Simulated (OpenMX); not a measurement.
# Si2Mo (I4/mmm) in OpenMX: further runs, part 2 of 2

OpenMX 3.8.5. Earlier steps stand in the parts before.

## (3) Band structure, PBE, non-collinear spin, zero start

Si2Mo.dat

```
System.CurrrentDirectory             ./
System.Name                          Si2Mo
DATA.PATH                            ./DFT_DATA13
level.of.stdout                      1
level.of.fileout                     1
Species.Number                       2
<Definition.of.Atomic.Species
  Mo  Mo7.0-s3p2d2           Mo_PBE13
  Si  Si7.0-s2p2d1           Si_PBE13
Definition.of.Atomic.Species>

Atoms.Number                         3
Atoms.SpeciesAndCoordinates.Unit     FRAC
<Atoms.SpeciesAndCoordinates
    1  Mo    0.0000000000    0.0000000000    0.0000000000   7.000  7.000     0.00    0.00    0.00    0.00  0  off
    2  Si    0.6670000000    0.6670000000    0.0000000000   2.000  2.000     0.00    0.00    0.00    0.00  0  off
    3  Si    0.3330000000    0.3330000000    0.0000000000   2.000  2.000     0.00    0.00    0.00    0.00  0  off
Atoms.SpeciesAndCoordinates>

Atoms.UnitVectors.Unit               Ang
<Atoms.UnitVectors
    -1.6000000000    1.6000000000    3.9305000000
     1.6000000000   -1.6000000000    3.9305000000
     1.6000000000    1.6000000000   -3.9305000000
Atoms.UnitVectors>

scf.XcType                           GGA-PBE
scf.SpinPolarization                 nc
scf.ElectronicTemperature            580.226
scf.energycutoff                     400.0
scf.maxIter                          160
scf.EigenvalueSolver                 band
scf.Kgrid                            7 7 7
scf.Mixing.Type                      rmm-diisk
scf.Init.Mixing.Weight               0.01
scf.Min.Mixing.Weight                0.001
scf.Max.Mixing.Weight                0.2
scf.Mixing.History                   40
scf.Mixing.StartPulay                15
scf.criterion                        1.0e-7
MD.Type                              nomd
Band.dispersion                      on
Band.Nkpath                          11
<Band.kpath
   19   0.000000  0.000000  0.000000    0.000000  0.000000  0.500000  G X
    4   0.000000  0.000000  0.500000   -0.082854  0.082854  0.500000  X Y
   11  -0.082854  0.082854  0.500000   -0.291427  0.291427  0.291427  Y S
   16  -0.291427  0.291427  0.291427    0.000000  0.000000  0.000000  S G
   11   0.000000  0.000000  0.000000    0.500000  0.500000 -0.500000  G Z
   11   0.500000  0.500000 -0.500000    0.291427  0.708573 -0.291427  Z S1
    6   0.291427  0.708573 -0.291427    0.000000  0.500000  0.000000  S1 N
   14   0.000000  0.500000  0.000000    0.250000  0.250000  0.250000  N P
    6   0.250000  0.250000  0.250000    0.500000  0.500000 -0.082854  P Y1
   16   0.500000  0.500000 -0.082854    0.500000  0.500000 -0.500000  Y1 Z
    6   0.000000  0.000000  0.500000    0.250000  0.250000  0.250000  X P
Band.kpath>
```

Potentials or basis: OpenMX 2013 PBE set, Mo7.0-s3p2d2, Si7.0-s2p2d1, grid cutoff 400 Ry.

Run with:

```console
openmx Si2Mo.dat -nt 1 > Si2Mo.std
```

Si2Mo.out:

```text
Required cutoff energy (Ryd) for 3D-grids = 400.0000
      Used cutoff energy (Ryd) for 3D-grids = 407.7529, 407.7529, 393.5135
  Num. of grids of a-, b-, and c-axes = 36, 36, 27

  Num.Grid1.    36
  Num.Grid2.    36
  Num.Grid3.    27

  Cell_Volume =    271.609067543940 (Bohr^3)
  GridVol     =      0.007762033252 (Bohr^3)
  Cell vectors (bohr) of the grid cell (gtv)
    gtv_a = -0.083987821715,  0.083987821715,  0.206321333281
    gtv_b =  0.083987821715, -0.083987821715,  0.206321333281
    gtv_c =  0.111983762286,  0.111983762286, -0.275095111041
    |gtv_a| =  0.238068059511
    |gtv_b| =  0.238068059511
    |gtv_c| =  0.317424079348

***********************************************************

***********************************************************
                  SCF history at MD= 1
***********************************************************

   SCF=   1  NormRD=  1.000000000000  Uele= -17.314775962887
   SCF=   2  NormRD=  1.576583241387  Uele= -17.306863602526
   SCF=   3  NormRD=  1.570170761186  Uele= -17.305314080874
   SCF=   4  NormRD=  1.177190276193  Uele= -17.200741334730
   SCF=   5  NormRD=  0.933063466600  Uele= -17.218100682737
   SCF=   6  NormRD=  0.742061214699  Uele= -17.256323247587
   SCF=   7  NormRD=  0.590174050363  Uele= -17.292551415429
   SCF=   8  NormRD=  0.469611479888  Uele= -17.322285530234
   SCF=   9  NormRD=  0.373987599155  Uele= -17.345682736289
   SCF=  10  NormRD=  0.298109419397  Uele= -17.363857419252
   SCF=  11  NormRD=  0.237842861801  Uele= -17.377929798937
   SCF=  12  NormRD=  0.189924318654  Uele= -17.388826083145
   SCF=  13  NormRD=  0.151782659778  Uele= -17.397271930271
   SCF=  14  NormRD=  0.121391668766  Uele= -17.403826890775
   SCF=  15  NormRD=  0.056091173180  Uele= -17.408920848473
   SCF=  16  NormRD=  0.001989563871  Uele= -17.427691324560
   SCF=  17  NormRD=  0.001219308343  Uele= -17.426255780868
   SCF=  18  NormRD=  0.000200422324  Uele= -17.427149986185
   SCF=  19  NormRD=  0.000032250334  Uele= -17.427024634313
   SCF=  20  NormRD=  0.000001168898  Uele= -17.427030938834
   SCF=  21  NormRD=  0.000000110438  Uele= -17.427031030964

***********************************************************
        Total energy (Hartree) at MD = 1
***********************************************************

  Uele.        -17.427031030964

  Ukin.         25.776336530652
  UH0.       -1117.038348747095
  UH1.           0.051474237979
  Una.         -32.638529935270
  Unl.           3.790391468020
  Uxc0.         -6.615213981113
  Uxc1.         -6.615213981113
  Ucore.      1055.041573822787
  Uhub.          0.000000000000
  Ucs.           0.000000000000
  Uzs.           0.000000000000
  Uzo.           0.000000000000
  Uef.           0.000000000000
  UvdW           0.000000000000
  Utot.        -78.247530585152

  Note:
[... 19 lines left out ...]
  (see also PRB 72, 045121(2005) for the energy contributions)

  Chemical potential (Hartree)      -0.124243515218

***********************************************************
           Eigenvalues (Hartree) of SCF KS-eq.
***********************************************************

   Chemical Potential (Hatree) =  -0.12424351521808
   Number of States            =  22.00000000000002
   Eigenvalues

   kloop=0
   k1=  -0.42857 k2=  -0.42857 k3=  -0.42857

    1   -2.35176864373347
    2   -2.35176864373347
    3   -1.40827127120203
    4   -1.40827127120203
    5   -1.40574084654640
    6   -1.40574084654640
[... 69 lines left out ...]
   35    0.23630886613975
   36    0.23630886613975
   [... 54 higher levels ...]

   [... 169 further k-points ...]

   kloop=171
   k1=   0.00000 k2=  -0.00000 k3=   0.00000

    1   -2.35191079241908
    2   -2.35191079241908
    3   -1.40826449871189
    4   -1.40826449871189
    5   -1.40413904016692
    6   -1.40413904016692
[... 28 lines left out ...]
   35    0.05824567039342
   36    0.05824567039342
   [... 54 higher levels ...]

   [... 170 further k-points ...]

   kloop=342
   k1=   0.42857 k2=   0.42857 k3=   0.42857

    1   -2.35176865643861
    2   -2.35176865643861
    3   -1.40827129871876
    4   -1.40827129871876
    5   -1.40574075515540
    6   -1.40574075515540
[... 28 lines left out ...]
   35    0.15853228413190
   36    0.15853228413190
   [... 54 higher levels ...]

***********************************************************
                   Mulliken populations
***********************************************************

   Total spin moment (muB)   0.000000000   Angles (Deg) 90.000000000   0.000000000

               Up       Down      Sum      Diff        theta      phi
    1   Mo   7.24465  7.24465  14.48930   0.00000    90.00000    0.00000
    2   Si   1.87768  1.87768   3.75535   0.00000    90.00000    0.00000
    3   Si   1.87768  1.87768   3.75535   0.00000    90.00000    0.00000

 Sum of MulP: up   =    11.00000 down          =    11.00000
              total=    22.00000 ideal(neutral)=    22.00000

  Decomposed Mulliken populations

    1   Mo          Up spin      Down spin     Sum           Diff           Angles(Deg)
            multiple
  s           0    1.003901662  1.003901662   2.007803323   0.000000000    90.0000    0.0000
   sum over m      1.003901662  1.003901662   2.007803323   0.000000000
  s           1    0.324042658  0.324042658   0.648085316   0.000000000    90.0000    0.0000
   sum over m      0.324042658  0.324042658   0.648085316   0.000000000
  s           2   -0.008309081 -0.008309081  -0.016618163   0.000000000    90.0000    0.0000
   sum over m     -0.008309081 -0.008309081  -0.016618163   0.000000000
   sum over m+mul  1.319635238  1.319635238   2.639270477   0.000000000
  px          0    0.998329551  0.998329551   1.996659102   0.000000000    90.0000    0.0000
  py          0    0.998329551  0.998329551   1.996659102   0.000000000    90.0000    0.0000
  pz          0    0.998389672  0.998389672   1.996779344   0.000000000    90.0000    0.0000
   sum over m      2.995048774  2.995048774   5.990097548   0.000000000
  px          1    0.113694915  0.113694915   0.227389830   0.000000000    90.0000    0.0000
  py          1    0.113694915  0.113694915   0.227389830   0.000000000    90.0000    0.0000
  pz          1    0.109009943  0.109009943   0.218019885   0.000000000    90.0000    0.0000
[... 50 lines left out ...]
   sum over m      1.054901366  1.054901366   2.109802733   0.000000000
  px          1    0.000557598  0.000557598   0.001115195   0.000000000    90.0000    0.0000
  py          1    0.000557598  0.000557598   0.001115195   0.000000000    90.0000    0.0000
  pz          1   -0.001953978 -0.001953978  -0.003907956   0.000000000    90.0000    0.0000
   sum over m     -0.000838783 -0.000838783  -0.001677565   0.000000000
   sum over m+mul  1.054062584  1.054062584   2.108125168   0.000000000
  d3z^2-r^2   0    0.045546246  0.045546246   0.091092493   0.000000000    90.0000    0.0000
  dx^2-y^2    0    0.034211336  0.034211336   0.068422672   0.000000000    90.0000    0.0000
  dxy         0    0.057055829  0.057055829   0.114111657   0.000000000    90.0000    0.0000
  dxz         0    0.047343974  0.047343974   0.094687948   0.000000000    90.0000    0.0000
  dyz         0    0.047343974  0.047343974   0.094687948   0.000000000    90.0000    0.0000
   sum over m      0.231501359  0.231501359   0.463002718   0.000000000
   sum over m+mul  0.231501359  0.231501359   0.463002718   0.000000000

***********************************************************
                     Orbital moments
***********************************************************

   Total Orbital Moment (muB)   0.000000000   Angles  (Deg) 157.920284682   0.000000000

          Orbital moment (muB)   theta (Deg)  phi (Deg)
    1   Mo   0.00000            90.00000    0.00000
    2   Si   0.00000            88.16586  -19.34052
    3   Si   0.00000            91.83414  160.65949

  Decomposed Orbital Moments

    1   Mo         Orbital Moment(muB)    Angles (Deg)
            multiple
  s           0    0.000000000           90.0000    0.0000
   sum over m      0.000000000           90.0000    0.0000
  s           1    0.000000000           90.0000    0.0000
   sum over m      0.000000000           90.0000    0.0000
  s           2    0.000000000           90.0000    0.0000
   sum over m      0.000000000           90.0000    0.0000
  px          0    0.000000000           90.0000    0.0000
  py          0    0.000000000           90.0000    0.0000
  pz          0    0.000000000           90.0000    0.0000
   sum over m      0.000000000           90.0000    0.0000
  px          1    0.000000000           90.0000    0.0000
  py          1    0.000000000           90.0000    0.0000
  pz          1    0.000000000           90.0000    0.0000
   sum over m      0.000000000           90.0000    0.0000
[... 41 lines left out ...]
  py          0    0.000000002           96.9384   -0.0000
  pz          0    0.000000002           90.0000  -16.6728
   sum over m      0.000000005           96.6495  -16.6728
  px          1    0.000000000          115.0617  -90.0000
  py          1    0.000000000           97.1690   -0.0000
  pz          1    0.000000000           90.0000  -15.0552
   sum over m      0.000000001           96.9249  -15.0550
  d3z^2-r^2   0    0.000000004           90.0000  -17.2226
  dx^2-y^2    0    0.000000002           92.3965  -18.4550
  dxy         0    0.000000018           90.2730  161.6042
  dxz         0    0.000000017           89.7331  185.7628
  dyz         0    0.000000008           89.4160   46.3870
   sum over m      0.000000025           90.0270  161.2684

***********************************************************
       xyz-coordinates (Ang) and forces (Hartree/Bohr)
***********************************************************

<coordinates.forces
  3
    1    Mo     0.00000   0.00000   0.00000   0.000000000069 -0.000000000000 -0.000000000000
    2    Si    -0.00000   0.00000   5.24329  -0.000296497298 -0.000296497264 -0.004721680803
    3    Si    -0.00000   0.00000   2.61771   0.000296497229  0.000296497265  0.004721680803
coordinates.forces>

***********************************************************
       Fractional coordinates of the final structure
***********************************************************

     1     Mo     0.00000000000000   0.00000000000000   0.00000000000000
     2     Si     0.66700000000000   0.66700000000000  -0.00000000000000
     3     Si     0.33300000000000   0.33300000000000  -0.00000000000000
```

Results:

```
Free energy             : -2129.2257 eV
Largest force           : 0.244 eV/Å
Band gap along the path : none (metal or under the smearing width)
Net moment              : 0.00 μB per cell
Mulliken charges        : Mo -0.49; Si +0.24 e
```

Forces in eV/Å, atoms in the order of the input:
```
Mo   0.000  0.000  0.000
Si  -0.015 -0.015 -0.243
Si   0.015  0.015  0.243
```

Levels at the corners of the path, in eV from the Fermi level:
```
point  band 18  band 19  band 20  band 21  band 22  band 23  band 24  band 25  band 26  band 27
    Γ    -2.73    -2.73    -2.73     0.36     0.36     3.23     3.23     3.62     3.62     3.73
    X    -4.62    -3.14    -3.14    -1.29    -1.29     2.27     2.27     2.64     2.64     3.09
    Y    -3.97    -3.01    -3.01    -1.85    -1.85     1.76     1.76     1.97     1.97     2.53
    S    -2.49    -2.39    -2.39    -0.48    -0.48     1.50     1.50     3.24     3.24     3.55
    Γ    -2.73    -2.73    -2.73     0.36     0.36     3.23     3.23     3.62     3.62     3.73
    Z    -0.63    -0.62    -0.62    -0.54    -0.54    -0.54    -0.54     0.49     0.49     5.13
   S1    -2.49    -2.39    -2.39    -0.48    -0.48     1.50     1.50     3.24     3.24     3.55
    N    -2.70    -2.59    -2.59    -0.58    -0.58     2.22     2.22     3.13     3.13     4.00
    P    -2.90    -2.16    -2.16    -2.16    -2.16     0.24     0.24     2.27     2.27     4.02
   Y1    -3.97    -3.01    -3.01    -1.85    -1.85     1.76     1.76     1.98     1.98     2.54
  Z|X    -0.63    -0.62    -0.62    -0.54    -0.54    -0.54    -0.54     0.49     0.49     5.13
    P    -2.90    -2.16    -2.16    -2.16    -2.16     0.24     0.24     2.27     2.27     4.02
```

Caveat: the k mesh is coarse (spacing up to 0.40 Å⁻¹), so the values aren't converged; Mulliken charges move with the basis; the basis of atomic orbitals isn't converged, which shifts pressures, moduli and gaps.

## (4) Band structure, PBE, non-collinear spin, zero start, spin-orbit coupling

Edit Si2Mo.dat of step 3 so:

```diff
@@ -28,2 +28,3 @@
 scf.SpinPolarization                 nc
+scf.SpinOrbit.Coupling               on
 scf.ElectronicTemperature            580.226
```

Run with:

```console
openmx Si2Mo.dat -nt 1 > Si2Mo.std
```

Results (log left out):

| Property | Result |
| --- | --- |
| Largest force | 0.248 eV/Å |
| Band gap along the path | none (metal or under the smearing width) |
| Net moment | 0.00 μB per cell |
| Mulliken charges | Mo -0.52; Si +0.26 e |

Forces on the atoms (eV/Å):
```
Mo   0.000  0.000  0.000
Si  -0.015 -0.015 -0.247
Si   0.015  0.015  0.247
```

Levels at the corners of the path, in eV from the Fermi level:
```
point  band 18  band 19  band 20  band 21  band 22  band 23  band 24  band 25  band 26  band 27
    Γ    -2.76    -2.70    -2.70     0.36     0.36     3.22     3.22     3.62     3.62     3.68
    X    -4.62    -3.14    -3.14    -1.28    -1.28     2.25     2.25     2.64     2.64     3.10
    Y    -3.97    -3.01    -3.01    -1.84    -1.84     1.74     1.74     1.98     1.98     2.53
    S    -2.50    -2.39    -2.39    -0.48    -0.48     1.50     1.50     3.24     3.24     3.56
    Γ    -2.76    -2.70    -2.70     0.36     0.36     3.22     3.22     3.62     3.62     3.68
    Z    -0.67    -0.59    -0.59    -0.58    -0.58    -0.49    -0.49     0.49     0.49     5.13
   S1    -2.50    -2.39    -2.39    -0.48    -0.48     1.50     1.50     3.24     3.24     3.56
    N    -2.71    -2.59    -2.59    -0.59    -0.59     2.21     2.21     3.13     3.13     3.99
    P    -2.90    -2.19    -2.19    -2.12    -2.12     0.24     0.24     2.26     2.26     4.00
   Y1    -3.97    -3.01    -3.01    -1.84    -1.84     1.74     1.74     1.98     1.98     2.53
  Z|X    -0.67    -0.59    -0.59    -0.58    -0.58    -0.49    -0.49     0.49     0.49     5.13
    P    -2.90    -2.19    -2.19    -2.12    -2.12     0.24     0.24     2.26     2.26     4.00
```

Caveat: the k mesh is coarse (spacing up to 0.40 Å⁻¹), so the values aren't converged; Mulliken charges move with the basis; total energies with and without spin-orbit coupling shouldn't be compared in this program; the basis of atomic orbitals isn't converged, which shifts pressures, moduli and gaps.

## (5) Overview

```tsv
potentials or basis	spin	k mesh	SCF threshold	max SCF cycles	mesh quality	moment (μB)	largest force (eV/Å)
OpenMX 2013 PBE set, Mo7.0-s3p2d2f1, Si7.0-s3p3d2, grid cutoff 400 Ry	off	13 × 13 × 13	1e-08 Ha	100	not flagged	-	0.27
OpenMX 2013 PBE set, Mo7.0-s3p2d2, Si7.0-s2p2d1, grid cutoff 400 Ry	non-collinear, zero start	7 × 7 × 7	1e-07 Ha	160	coarse	0.00	0.24
OpenMX 2013 PBE set, Mo7.0-s3p2d2, Si7.0-s2p2d1, grid cutoff 400 Ry	non-collinear, zero start, SOC	7 × 7 × 7	1e-07 Ha	160	coarse	0.00	0.25
```

Alike in all rows: task band structure; level PBE; cell as given; smearing fermi-dirac 0.05 eV.

Caveats: some runs use coarse meshes; the basis of atomic orbitals isn't converged, which shifts pressures, moduli and gaps; total energies with and without spin-orbit coupling shouldn't be compared in this program (some runs).

Absolute energies hang on the potentials; compare differences alone.
